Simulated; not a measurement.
ZrGeSb:

```
Sb Zr Ge
1.0
     3.82163    0.00000    0.00000
     0.00000    3.82163    0.00000
     0.00000    0.00000    8.71515
Sb Zr Ge
2 2 2
Direct
  0.00000 0.50000 0.38833
  0.50000 0.00000 0.61167
  0.00000 0.50000 0.75059
  0.50000 0.00000 0.24941
  0.00000 0.00000 0.00000
  0.50000 0.50000 0.00000
```

The cell comes from a database or a generator and needn't be the stable form of this composition.

```yaml
Program: an electronic-structure code
Task: single point
Functional: PBE
Potentials_or_basis: built-in PAW
Cutoff: "420 eV (not typed: the program's choice for these potentials)"
k_mesh: 7 × 7 × 3
Occupations: fermi-dirac, width 0.05 eV
Spin: no spin polarisation
```

On this cell: pressure 0.9 GPa; largest force 0.038 eV/Å; band gap on the k mesh none (metal or under the smearing width).

The same run follows on a disturbed copy (atoms moved at random, drawn with an rms of 0.05 Å):

```
Sb Zr Ge
1.0
     3.82163    0.00000    0.00000
     0.00000    3.82163    0.00000
     0.00000    0.00000    8.71515
Sb Zr Ge
2 2 2
Direct
  0.99416 0.50523 0.38332
  0.49821 0.99410 0.61178
  0.99959 0.50135 0.75162
  0.49429 0.01160 0.24534
  0.99451 0.99275 0.99634
  0.48855 0.49828 0.00084
```

**Question.** What changes?

**Answer.** The energy (extrapolated to zero smearing) moves by +5.2 meV/atom; pressure 1.1 GPa; largest force 0.481 eV/Å; band gap on the k mesh none (metal or under the smearing width).

Forces on the atoms (eV/Å):
```
Sb   0.031  0.122  0.224
Sb   0.010  0.226 -0.156
Zr  -0.139 -0.179 -0.335
Zr   0.011 -0.376  0.300
Ge  -0.058  0.166  0.109
Ge   0.146  0.042 -0.142
```

Stress tensor (GPa, compression positive):
```
 1.43 -0.02  0.09
-0.02  1.75 -0.08
 0.09 -0.08  0.27
```

Of two timed runs behind this (PBE single point; inputs of 6 atoms), the shorter took 2.7 s of wall time and the longer 14 s, on 2 threads of Intel Xeon 6975P-C (Granite Rapids). Launch command: `dft run input.yaml --threads 2 --pin off --max-ram 5120MiB --backend cpu --events-out ev --progress --plain --runs-dir out`. The hosts were shared, so the times are rough. The program was a development build.
